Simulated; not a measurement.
Set up this calculation, as the native input.

```yaml
Task: single point
Functional: PBE
Potentials_or_basis: built-in PAW
Cutoff: "420 eV (not typed: the program's choice for these potentials)"
k_mesh: 9 × 9 × 9
Occupations: gaussian, width 0.022 eV
Spin: no spin polarisation
```

Crystal: AlRh.

```
CELL_PARAMETERS angstrom
2.97732 0.00000 0.00000
0.00000 2.97732 0.00000
0.00000 0.00000 2.97732
ATOMIC_POSITIONS crystal
Rh 0.50000 0.50000 0.50000
Al 0.00000 0.00000 0.00000
```

The cell comes from a database or a generator and needn't be the stable form of this composition.

One way to write it, as run:

input.yaml

```yaml
crystal:
  lattice:
    - [2.97732247, 0.0, 0.0]
    - [0.0, 2.97732247, 0.0]
    - [0.0, 0.0, 2.97732247]
  atoms:
    - { symbol: Rh, position: [0.5, 0.5, 0.5] }
    - { symbol: Al, position: [0.0, 0.0, 0.0] }
hamiltonian:
  xc: pbe
  pseudopotentials: { kind: paw }
kpoints:
  mp_grid: { grid: [9, 9, 9] }
scf:
  occupations: { method: gaussian, width: 0.022 }
output:
  forces: true
  stress: true
  eigenvalues: true
```

Potentials or basis: built-in PAW.

Run with:

```sh
$ dft run input.yaml --threads 2 --pin off --max-ram 5632MiB --backend cpu --events-out ev --progress --plain --runs-dir out
```

Results of the run:

The pressure is 4.8 GPa and the band gap on the k mesh is none (metal or under the smearing width).

Wall time 0.76 s on 2 threads of Arm Neoverse V1, with other jobs on the host, peak memory 0.27 GiB.
